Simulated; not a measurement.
A run of the program:

Contents of input.yaml:

```yaml
crystal:
  lattice:
    - [1.9998985427, 1.154641962, 3.1223286876]
    - [-1.9998985427, 1.154641962, 3.1223286876]
    - [0.0, -2.309283924, 3.1223286876]
  atoms:
    - { symbol: Bi, position: [0.007272, 0.007272, 0.007272] }
    - { symbol: O, position: [0.267728, 0.267728, 0.267728] }
hamiltonian:
  xc:
    exchange: pbe
    correlation: pbe
    exx: { coeff: 0.1, omega: 0.2078699 }
  pseudopotentials: { kind: paw }
kpoints:
  mp_grid: { grid: [5, 5, 5] }
scf:
  occupations: { method: fermi_dirac, width: 0.05 }
output:
  forces: true
  stress: true
  eigenvalues: true
```

Potentials or basis: built-in PAW.

Command:

```bash
$ dft run input.yaml --threads 2 --pin off --max-ram 5632MiB --backend cpu --events-out ev --progress --plain --runs-dir out
```

Hardware: 2 threads of Arm Neoverse V1 (shared host).

Question: How long does it take, and how much memory?

Answer: Run time: 22 s on 2 threads of Arm Neoverse V1, on a shared host, peak memory 0.89 GiB. Counts: scf iterations 18, plane waves 857, k points 19, bands 15.
